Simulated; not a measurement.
# Calculated gradients around a point defect for AlCl3 with hydrogen replacing Cl

Defect: hydrogen replacing Cl, neutral cell, 32 atoms; a supercell of AlCl3 (space group C2/m) built from a COD entry, with all atoms left at the host's positions.

```
CELL_PARAMETERS angstrom
-1.92533 10.23400 5.83875
-1.92533 -10.23400 5.83875
7.83933 0.00000 -5.83875
ATOMIC_POSITIONS crystal
Al 0.08310 0.41690 0.50000
Al 0.58310 0.91690 0.50000
Al 0.58310 0.41690 0.00000
Al 0.08310 0.91690 0.00000
Al 0.41690 0.08310 0.50000
Al 0.91690 0.58310 0.50000
Al 0.91690 0.08310 0.00000
Al 0.41690 0.58310 0.00000
H 0.60105 0.42235 0.24820
Cl 0.10104 0.92236 0.24820
Cl 0.10104 0.42235 0.74820
Cl 0.60105 0.92236 0.74820
Cl 0.57764 0.39896 0.75180
Cl 0.07765 0.89895 0.75180
Cl 0.07765 0.39896 0.25180
Cl 0.57764 0.89895 0.25180
Cl 0.39896 0.57764 0.75180
Cl 0.89895 0.07765 0.75180
Cl 0.89895 0.57764 0.25180
Cl 0.39896 0.07765 0.25180
Cl 0.42235 0.60105 0.24820
Cl 0.92236 0.10104 0.24820
Cl 0.92236 0.60105 0.74820
Cl 0.42235 0.10104 0.74820
Cl 0.22050 0.22050 0.21470
Cl 0.72050 0.72050 0.21470
Cl 0.72050 0.22050 0.71470
Cl 0.22050 0.72050 0.71470
Cl 0.77950 0.77950 0.78530
Cl 0.27950 0.27950 0.78530
Cl 0.27950 0.77950 0.28530
Cl 0.77950 0.27950 0.28530
```

Atoms are numbered from 1 in the order listed; like atoms form one site, named after its first atom.

The defect sits at fractional position (0.6010, 0.4224, 0.2482).

Computed with an electronic-structure code: DFT, PBE, plane waves and PAW, scalar-relativistic, 420 eV cutoff, Γ-centred 3×3×3 k-points, Fermi–Dirac smearing 0.01 eV.

V_zz is the principal component of the electric field gradient with the largest magnitude, η = (V_xx − V_yy)/V_zz and C_Q = eQV_zz/h.

Moments used: Q(2H) = 2.858 mb; Q(27Al) = 146.6 mb; Q(35Cl) = -81.12 mb.

(1) What gradients do the nuclei at and around the defect feel?

Results:

(1) The run is not spin-polarised.

```json
{"site": "H", "atoms alike": "1", "distance (Å)": "0.00", "to the next image (Å)": "7.07", "V_zz (10²¹ V/m²)": "0.080", "η": "0.58", "C_Q (MHz)": "0.006"}
{"site": "Al3", "atoms alike": "1", "distance (Å)": "2.31", "to the next image (Å)": "7.43", "V_zz (10²¹ V/m²)": "0.89", "η": "0.11", "C_Q (MHz)": "3.16"}
{"site": "Al6", "atoms alike": "1", "distance (Å)": "2.31", "to the next image (Å)": "5.62", "V_zz (10²¹ V/m²)": "0.90", "η": "0.08", "C_Q (MHz)": "3.20"}
{"site": "Cl19", "atoms alike": "1", "distance (Å)": "3.12", "to the next image (Å)": "5.98", "V_zz (10²¹ V/m²)": "-12.71", "η": "0.51", "C_Q (MHz)": "24.9"}
{"site": "Cl30", "atoms alike": "1", "distance (Å)": "3.29", "to the next image (Å)": "6.24", "V_zz (10²¹ V/m²)": "-12.06", "η": "0.64", "C_Q (MHz)": "23.7"}
{"site": "Cl32", "atoms alike": "1", "distance (Å)": "3.30", "to the next image (Å)": "7.69", "V_zz (10²¹ V/m²)": "-12.53", "η": "0.69", "C_Q (MHz)": "24.6"}
{"site": "Cl24", "atoms alike": "1", "distance (Å)": "3.30", "to the next image (Å)": "6.11", "V_zz (10²¹ V/m²)": "-12.48", "η": "0.71", "C_Q (MHz)": "24.5"}
{"site": "Cl23", "atoms alike": "1", "distance (Å)": "3.30", "to the next image (Å)": "6.11", "V_zz (10²¹ V/m²)": "-12.01", "η": "0.67", "C_Q (MHz)": "23.6"}
{"site": "Cl14", "atoms alike": "1", "distance (Å)": "3.37", "to the next image (Å)": "3.72", "V_zz (10²¹ V/m²)": "-11.86", "η": "0.67", "C_Q (MHz)": "23.3"}
{"site": "Al2", "atoms alike": "1", "distance (Å)": "5.51", "to the next image (Å)": "7.09", "V_zz (10²¹ V/m²)": "0.074", "η": "0.36", "C_Q (MHz)": "0.262"}
{"site": "Cl22", "atoms alike": "1", "distance (Å)": "6.58", "to the next image (Å)": "6.95", "V_zz (10²¹ V/m²)": "-11.96", "η": "0.64", "C_Q (MHz)": "23.5"}
```

The nearest sites are listed, then the nearest (where missing) and the farthest of each element: 11 of 32 sites, with |V_zz| up to 12.07 on the others.

In the pure host the sites of Al and Cl aren't cubic and carry a gradient already, which isn't given here, so their values aren't the defect's effect alone.

The impurity has 2 Al at 2.31 Å, angle 95°.

The defect repeats with the cell of 32 atoms, so it feels its images. Cl14 and Cl22 lie about as near to a second image as to the first, so V_zz and η there (zeros too) aren't those beside a lone defect. The neighbours have not yet relaxed around the defect (largest force 1.7 eV/Å), and relaxing can change the values around it severalfold.

The run took 1.7 min of wall time (1.7 min of CPU time) and 1.6 GiB at its peak, on 1 thread of Intel Xeon 6975P-C (Granite Rapids) (x86_64; 32 cores open to the job, memory cap 3.0 GiB, no GPU), a shared host with a load of 0.6 a core.
